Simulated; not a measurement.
Here is a calculation.

input.yaml

```yaml
crystal:
  lattice:
    - [3.99, 0.0, 0.0]
    - [0.0, 3.99, 0.0]
    - [0.0, 0.0, 5.01]
  atoms:
    - { symbol: Pb, position: [0.5, 0.0, 0.76] }
    - { symbol: Pb, position: [0.0, 0.5, 0.24] }
    - { symbol: O, position: [0.5, 0.5, 0.0] }
    - { symbol: O, position: [0.0, 0.0, 0.0] }
hamiltonian:
  xc: r2scan
  pseudopotentials: { kind: paw }
kpoints:
  mp_grid: { grid: [7, 7, 6] }
scf:
  occupations: { method: fermi_dirac, width: 0.05 }
output:
  forces: true
  stress: true
  eigenvalues: true
relax:
  f_tol: 0.01
  max_steps: 40
  cell: { stress_tol: 0.05, p_target: 5.0 }
```

Potentials or basis: built-in PAW.

Run with:

```sh
$ dft run input.yaml --threads 2 --pin off --max-ram 5632MiB --backend cpu --events-out ev --progress --plain --runs-dir out
```

(1) Estimate the relaxed cell.

(2) Predict the band gap on the k mesh.

(3) Estimate the space group after relaxing (to 0.05 Å).

Answers

(1) a = 3.958 Å, b = 3.958 Å, c = 4.577 Å, α = 90.00°, β = 90.00°, γ = 90.00°.

(2) 1.48 eV, indirect (least direct gap 2.72 eV).

(3) P4/nmm (No. 129).

Caveat: odd divisions of the mesh miss points on the zone boundary, where band edges often lie, so the gap on the mesh can be too wide; the plane-wave basis is chosen anew once the cell has moved, so the energies of steps on either side of that aren't comparable; spin-orbit coupling is left out, which as a rule narrows the gap of such compounds by several tenths of an eV.

Run time: the r2SCAN cell relaxation behind this (4 atoms in its input) took 71 s of wall time on 2 threads of Arm Neoverse N1, with a peak memory of 0.56 GiB. The host was shared with other jobs. The program was a development build.
